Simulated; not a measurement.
NbN (P6_3/mmc), random displacements

The calculation used an electronic-structure code, DFT PBE, scalar-relativistic, plane waves, PAW. Cutoff 420 eV, Γ-centred 18×18×10 k-points, Gaussian smearing of 0.15 eV. No spin polarisation. Energies are free energies at this smearing, counted from the undisturbed cell; pressure is positive in compression.

The starting cell (relaxed at this level; this form isn't the usual structure):

```
Nb N
1.0
     2.98333    0.00000    0.00000
    -1.49166    2.58364    0.00000
     0.00000    0.00000    5.56874
Nb N
2 2
Direct
  0.33333 0.66667 0.25000
  0.66667 0.33333 0.75000
  0.00000 0.00000 0.00000
  0.00000 0.00000 0.50000
```

The atoms are displaced (Å, in the unstrained cell):

```csv
atom,ux,uy,uz
Nb1,-0.042,0.178,0.246
Nb2,-0.218,0.143,-0.008
N3,0.221,-0.260,-0.246
N4,0.039,-0.061,0.008
```

Strain (Voigt, engineering shear): (-0.0134, -0.0001, -0.0040, 0.0050, -0.0011, -0.0030).

Task: What are the energy change, the stress and the forces?

Result: ΔE = 842.0 meV/atom; stress (xx, yy, zz, yz, xz, xy; compression positive) (43.25, 50.54, 46.04, 18.11, -0.21, 7.78) GPa.
| atom | Fx (eV/Å) | Fy | Fz |
| --- | --- | --- | --- |
| Nb1 | 0.83 | -2.19 | -5.61 |
| Nb2 | 2.35 | -4.56 | -1.71 |
| N3 | -0.86 | 3.96 | 6.20 |
| N4 | -2.32 | 2.79 | 1.13 |

Cost: 1 run of about 0.91 core-minutes, on AMD EPYC 9R45 (Zen 5) (shared hosts).